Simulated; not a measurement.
# Which element?

Cell vectors (Å):

```
0.0000 2.2683 2.2683
2.2683 0.0000 2.2683
2.2683 2.2683 0.0000
```

```
atom       a       b       c
   X  0.0000  0.0000  0.0000
   P  0.7500  0.7500  0.7500
```

These are results of r²SCAN, all-electron LAPW, scalar-relativistic, not measurements. k mesh 10×10×10, strains of ±0.003, fixed occupations.

Elastic constants of a crystal by Kohn-Sham DFT: slopes of the stress over finite engineering strains of the given cell, Voigt indices, Cartesian axes as in the cell vectors.

| index | elastic (GPa) |
| --- | --- |
| 11 | 361.3 |
| 12 | 73 |
| 44 | 197.3 |

Question: All X atoms are one element. Which one was computed?

Answer: B; the crystal is BP (F-43m).

Known limits: constants at zero field, no piezoelectric stiffening.

The r2SCAN elastic-constant run behind this (2 atoms in its input) took 89 s of wall time on one thread of Intel Xeon 6975P-C (Granite Rapids), with a peak memory of 0.48 GiB. The host was shared, so the time is rough. The program was a development build.
